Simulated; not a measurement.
Runs of the program on BaO. Symmetry: Fm-3m, No. 225, cubic system. Conventional cell: a = 5.500 Å, b = 5.500 Å, c = 5.500 Å, α = 90.00°, β = 90.00°, γ = 90.00°. Ba (site symmetry m-3m) has 6 O at 2.75 Å as nearest neighbours. O (site symmetry m-3m) is surrounded by 6 Ba at 2.75 Å.

```csv
level,gap on the mesh (eV),pressure (GPa),relaxed volume (Å³/atom)
LDA,(a),0.0,20.05
RPBE,2.32,0.0,(c)
BLYP,2.34,0.0,22.56
PBEsol,(b),0.0,20.69
revPBE,2.27,0.0,22.23
```

Alike in all rows: task relaxation of cell and atoms; potentials or basis all-electron LAPW, scalar-relativistic; no spin polarisation; cell relaxed; k mesh 8 × 8 × 8; smearing fermi-dirac 0.05 eV; basis error allowed 0.001 eV/atom.

Task: Estimate the missing entries.

Result: (a) 1.68; (b) 1.84; (c) 22.43.

Caveats: spin-orbit coupling is left out, which moves the levels of the heavy elements.

A k mesh can miss the band edges, and the runs leave out spin-orbit coupling on Ba.

Runs at the PBE level aren't shown here.

Time and hardware: 5 timed runs behind this (inputs of 2 atoms) took 13 to 21 s of wall time each (median 18 s), on one thread of Arm Neoverse V2. For example: PBEsol cell relaxation, 13 s; RPBE cell relaxation, 21 s. This isn't a like-for-like benchmark. The hosts were shared with other jobs. The program was a development build.
